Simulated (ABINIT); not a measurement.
Write the native input for ABINIT 10.8.3 (patched build) that does the following.

| Item | Value |
| --- | --- |
| Task | equation of state |
| Functional | LDA |
| Potentials or basis | JTH PAW LDA v2.0 |
| Cutoff | 327 eV |
| k mesh | 8 × 8 × 8 |
| Occupations | fermi-dirac, width 0.05 eV |
| Spin | no spin polarisation |
| Fine-grid cutoff | 653.073 eV |

The system is CdSe.

```
CELL_PARAMETERS angstrom
0.00000 3.07027 3.07027
3.07027 0.00000 3.07027
3.07027 3.07027 0.00000
ATOMIC_POSITIONS crystal
Cd 0.00000 0.00000 0.00000
Se 0.25000 0.25000 0.25000
```

Measurements of this composition are mostly on another form, of space group No. 186.

One way to write it, as run:

run.abi

```
# Datasets: one volume each
ndtset 7
getwfk -1
scalecart1 3*0.9795861087
scalecart2 3*0.9864848297
scalecart3 3*0.9932883884
scalecart4 3*1.0000000000
scalecart5 3*1.0066227096
scalecart6 3*1.0131594038
scalecart7 3*1.0196128224

# Pseudopotentials
pp_dirpath "./"
pseudos "Cd.LDA_PW-JTH.xml, Se.LDA_PW-JTH.xml"

# Structure
acell 3*1.0
rprim
     0.0000000000     5.8019716937     5.8019716937
     5.8019716937     0.0000000000     5.8019716937
     5.8019716937     5.8019716937     0.0000000000
ntypat 2
znucl 48 34
natom 2
typat 1 2
xred
     0.0000000000     0.0000000000     0.0000000000
     0.2500000000     0.2500000000     0.2500000000

# Plane-wave basis
ecut 12.0
pawecutdg 24.0

# k points
kptopt 1
ngkpt 8 8 8
nshiftk 1
shiftk 0.0 0.0 0.0

# Exchange and correlation
ixc 7

# Bands and occupations
nband 13
occopt 3
tsmear 0.00183747

# SCF cycle
nstep 100
tolvrs 1.0e-9

# Output
iomode 3
prtwf 1
prtden 0
prteig 0
prtebands 0
enunit 1
```

Potentials or basis: JTH PAW LDA v2.0.

Run with:

```sh
$ abinit run.abi > log 2>&1
```

Results of the run:

```
Equilibrium volume : 27.07 Å³/atom (rough: see the caveat)
Bulk modulus       : 53 GPa (rough)
```

Caveat: the cutoff is too short for stress, so the log's stress isn't used; pressures at fixed basis lie under the slope of the energies; the fit is doubtful: noisy points or a state that changes with volume; the minimum lies near or beyond the end of the volumes run.

Wall time 60 s on 1 thread of Arm Neoverse V2, with other jobs on the host, peak memory 0.12 GiB.
